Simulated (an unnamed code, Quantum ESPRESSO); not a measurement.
Given: the input of a run of Quantum ESPRESSO 7.5 on SrC2. 

pw.in

```
&CONTROL
  calculation = 'scf'
  prefix = 'pwscf'
  outdir = './tmp'
  pseudo_dir = './pseudo'
  tprnfor = .true.
  tstress = .true.
  disk_io = 'low'
/
&SYSTEM
  ibrav = 0
  celldm(1) = 8
  nat = 3
  ntyp = 2
  ecutwfc = 45
  ecutrho = 360
  nbnd = 15
  occupations = 'smearing'
  smearing = 'fd'
  degauss = 0.00367493
/
&ELECTRONS
  conv_thr = 6d-10
  electron_maxstep = 120
  mixing_beta = 0.5
/
ATOMIC_SPECIES
Sr    87.6200 sr_pbesol_v1.uspp.F.UPF
C     12.0110 c_pbesol_v1.2.uspp.F.UPF
CELL_PARAMETERS alat
 -0.4859312621592   0.4859312621592   0.7991179349511
  0.4859312621592  -0.4859312621592   0.7991179349511
  0.4859312621592   0.4859312621592  -0.7991179349511
ATOMIC_POSITIONS crystal
Sr     0.0000000000    0.0000000000    0.0000000000
C      0.5880000000    0.5880000000    0.0000000000
C      0.4120000000    0.4120000000    0.0000000000
K_POINTS automatic
9 9 9 0 0 0
```

Contents of pp_density.in:

```
&INPUTPP
  prefix = 'pwscf'
  outdir = './tmp'
  filplot = 'density.dat'
  plot_num = 0
/
&PLOT
  nfile = 1
  filepp(1) = 'density.dat'
  iflag = 3
  output_format = 6
  fileout = 'density.cube'
/
```

File pp_potential.in:

```
&INPUTPP
  prefix = 'pwscf'
  outdir = './tmp'
  filplot = 'potential.dat'
  plot_num = 11
/
&PLOT
  nfile = 1
  filepp(1) = 'potential.dat'
  iflag = 3
  output_format = 6
  fileout = 'potential.cube'
/
```

Potentials or basis: GBRV 1.5 PBEsol.

Run with:

```console
$ OMP_NUM_THREADS=1 mpirun -n 2 pw.x -nk 2 -in pw.in > pw.out
$ OMP_NUM_THREADS=1 mpirun -n 1 pp.x -in pp_density.in > pp_density.out
$ OMP_NUM_THREADS=1 mpirun -n 1 pp.x -in pp_potential.in > pp_potential.out
```

Task: What does the same run look like in the unnamed code? Potentials or basis there: all-electron LAPW, scalar-relativistic.

Result: As run (cutoffs and basis follow the program's own potentials, and thresholds, step limits or extra output files can differ):

File input.yaml:

```yaml
crystal:
  lattice:
    - [-2.05715, 2.05715, 3.383]
    - [2.05715, -2.05715, 3.383]
    - [2.05715, 2.05715, -3.383]
  atoms:
    - { symbol: Sr, position: [0.0, 0.0, 0.0] }
    - { symbol: C, position: [0.588, 0.588, 0.0] }
    - { symbol: C, position: [0.412, 0.412, 0.0] }
kpoints:
  mp_grid: { grid: [9, 9, 9] }
scf:
  occupations: { method: fermi_dirac, width: 0.05 }
hamiltonian:
  xc: pbesol
  pseudopotentials: { kind: all_electron, lapw: { basis_error: 0.001 } }
output:
  forces: true
  stress: true
  eigenvalues: true
  populations: true
```

Potentials or basis: all-electron LAPW, scalar-relativistic.

The run is started by

```console
$ dft run input.yaml --threads 2 --pin off --max-ram 8192MiB --backend cpu --events-out ev --progress --plain --runs-dir out
```

Both were run:

|  | Quantum ESPRESSO | unnamed code |
| --- | --- | --- |
| Pressure | 5.5 GPa | 5.0 GPa |
| Largest force | 7.139 eV/Å | 6.593 eV/Å |

Where the unnamed code's input types no cutoff or centring, it takes its own default and a Γ-centred mesh.

Pressure is positive in compression.

Wall-clock times with 3 atoms in the input: PBEsol single point in the unnamed code, 58 s on 2 threads of Intel Xeon Platinum 8175M (Skylake/Cascade Lake). The hosts were shared, so the times are rough. The unnamed code was a development build.
